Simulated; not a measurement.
# Rb₂MoO₄ — ⁹⁵Mo NMR of the central transition

Cell: an entry of the Crystallography Open Database (COD), its atoms then relaxed with PBE in this cell.

Space group C2/m (No. 12); a = 12.8210, b = 6.2530, c = 7.8420 Å, β = 115.64°.

```
site  Wyckoff  site symmetry       x       y       z
 Rb1       4i              m  0.5120  0.0000  0.2394
 Rb3       4i              m  0.8439  0.0000  0.2541
  Mo       4i              m  0.1749  0.0000  0.2235
  O7       4i              m  0.3264  0.0000  0.3738
  O9       4i              m  0.0911  0.0000  0.3550
 O11       8j              1  0.6423  0.7322  0.0788
```

One atom of each set is listed; the run and its k-mesh use a cell of 14 atoms with edges of 7.13, 7.13, 7.84 Å.

All values are calculated (DFT, PBE, plane waves and PAW, scalar-relativistic, 420 eV cutoff, Γ-centred 4×4×3 k-points, Fermi–Dirac smearing 0.02 eV), not measured.

⁹⁵Mo has I = 5/2 and Q = -22.00 mb (Pyykkö 2018); at 35.2 T its Larmor frequency is ν₀ = 98.1 MHz (from the bare nuclear moment; shielding lowers the observed one by a per cent or two). Only the quadrupole interaction is simulated: positions count from each site's isotropic chemical shift, and J coupling is left out, as are shift anisotropy and dipolar coupling, which fast spinning averages.

**Question.** Give C_Q, η, the quadrupolar product P_Q = |C_Q|(1 + η²/3)^½, the second-order isotropic shift and the breadth of the pattern (fast magic-angle spinning) for each Mo site.

**Answer.** 

| site | first shell | C_Q (MHz) | η | P_Q (MHz) | δ_QIS (ppm) | breadth (kHz) |
| --- | --- | --- | --- | --- | --- | --- |
| Mo | 4 O at 1.78 Å | 1.37 | 0.60 | 1.44 | -1.30 | 0.296 |

δ_QIS = −(ν_Q²/30ν₀²)[I(I+1) − 3/4](1 + η²/3) × 10⁶ ppm with ν_Q = 3|C_Q|/[2I(2I−1)]; it falls as 1/B₀² in ppm, and the breadth as 1/B₀ in kHz.

Without spin–orbit coupling (the program notes it for Mo) the gradients can shift by some per cent, and by up to a factor of two, as the program warns.

Time and hardware: the run behind this (14 atoms in its input) took 2 min on one thread of Arm Neoverse V1. Launch command: `dft run input.yaml --threads 1 --pin off --max-ram 3072MiB --backend cpu --events-out ev --progress --plain --runs-dir out`. The host was shared with other jobs. The program was a development build.
